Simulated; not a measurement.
Al₃Cu: a vibration from a frozen displacement

Theory: DFT PBEsol, scalar-relativistic, plane waves, PAW. Cutoff 420 eV, Γ-centred 12×12×12 k-points, Gaussian smearing of 0.15 eV. No spin polarisation. Energies are free energies at this smearing, counted from the undisturbed cell; pressure is positive in compression.

Reference structure (relaxed at this level; it needn't be the usual structure):

```xyz
4
Lattice="3.8924 0.0000 0.0000 0.0000 3.8924 0.0000 0.0000 0.0000 3.8924" Properties=species:S:1:pos:R:3 pbc="T T T"
Al    0.0000    1.9462    1.9462
Al    1.9462    0.0000    1.9462
Al    1.9462    1.9462    0.0000
Cu    0.0000    0.0000    0.0000
```

Atom 1 (Al) is moved by x along the Cartesian unit vector (0.000, 0.000, 1.000); the cell and all other atoms stay fixed. The cell's volume is 58.97 Å³; the moved atoms weigh 26.982 u together and the others 117.509 u. Some rows repeat others by symmetry and weren't run.

| x (Å) | ΔE (meV/cell) | total force on the moved atoms along the move (eV/Å) | pressure (GPa) |
| --- | --- | --- | --- |
| -0.2000 | 95.75 | 0.9666 | 0.8793 |
| -0.1750 | 73.15 | 0.8418 | 0.6708 |
| -0.1500 | 53.64 | 0.7188 | 0.4901 |
| -0.1250 | 37.19 | 0.5971 | 0.3370 |
| -0.1000 | 23.77 | 0.4765 | 0.2116 |
| -0.0750 | 13.36 | 0.3567 | 0.1139 |
| -0.0500 | 5.93 | 0.2375 | 0.0439 |
| -0.0250 | 1.48 | 0.1186 | 0.0020 |
| 0.0000 | 0.00 | 0.0000 | -0.0120 |
| 0.0250 | 1.48 | -0.1186 | 0.0020 |
| 0.0500 | 5.93 | -0.2375 | 0.0439 |
| 0.0750 | 13.36 | -0.3567 | 0.1139 |
| 0.1000 | 23.77 | -0.4765 | 0.2116 |
| 0.1250 | 37.19 | -0.5971 | 0.3370 |
| 0.1500 | 53.64 | -0.7188 | 0.4901 |
| 0.1750 | 73.15 | -0.8418 | 0.6708 |
| 0.2000 | 95.75 | -0.9666 | 0.8793 |

Q: What frequency belongs to this motion?

A: The force constant is k = −dF/dx = 4.744 eV/Å², from the parabola through x = -0.0250, 0 and 0.0250. In every cell the moved atoms swing against the rest, so the mass is μ = m₁m₂/(m₁ + m₂) = 21.943 u, and ν̃ = 521.5 cm⁻¹ × √(|k|/μ) = 242 cm⁻¹. The pattern needn't be a normal mode: ν̃² is then a weighted mean of the squared nonzero frequencies at the zone centre of this cell, so it lies between the lowest and the highest of them.

Q: How far does the harmonic law reach?

A: At x = -0.200 Å, kx²/2 = 94.88 meV against the computed 95.75 meV (+0.9 %): the well is still close to harmonic there.

Q: The pressure changes with x². What does that say about the frequency under compression?

A: With E = k(V)x²/2, k ∝ V^(−2γ) and x scaling with the cell as V^(1/3), P − P0 = −∂E/∂V = (2γ − 2/3) ΔE/V. At x = 0.0500 Å, V(P − P0) = 58.97 × 0.05600 / 160.2 eV = 20.61 meV and ΔE = 5.93 meV, so γ = 1/3 + V(P − P0)/(2ΔE) = 2.07. This is the Grüneisen parameter of the motion under uniform scaling of the cell: shrinking the cell evenly by 1 % in volume raises the frequency by about 2.07 %.

In a metal these slopes depend on the k mesh and the smearing.

Cost: 9 runs of about 1.8 core-minutes in all, on AMD EPYC 9R45 (Zen 5) (shared hosts).